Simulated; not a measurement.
# Hf: the effect of functional

Hf:

```xyz
1
Lattice="0.0000 2.2635 2.2635 2.2635 0.0000 2.2635 2.2635 2.2635 0.0000" Properties=species:S:1:pos:R:3 pbc="T T T"
Hf    0.0000    0.0000    0.0000
```

This isn't the form of Hf at room conditions, which is hcp.

The cell isn't the ideal one: volume scaled by 1.06.

Alike in all runs:

| Quantity | Value |
| --- | --- |
| Program | unnamed code |
| Task | single point |
| Potentials or basis | all-electron LAPW, scalar-relativistic |
| Cutoff | 201 eV (chosen from the basis error) |
| Basis error allowed | 0.001 eV/atom |
| k mesh | 10 × 10 × 10 |
| Occupations | fermi-dirac, width 0.05 eV |
| Spin | no spin polarisation |

```csv
functional,pressure (GPa)
LDA,-10.8
PBEsol,-7.1
r2SCAN,?
```

Problem. What does the run with functional r2SCAN give?

Solution. Pressure -3.1 GPa.

Wall times: LDA single point, 4.7 s; r2SCAN single point, 6.1 s; PBEsol single point, 6.7 s. They ran on one thread of AMD EPYC 7R13 (Zen 3). This isn't a like-for-like benchmark. The hosts were shared, so the times are rough. The program was a development build.
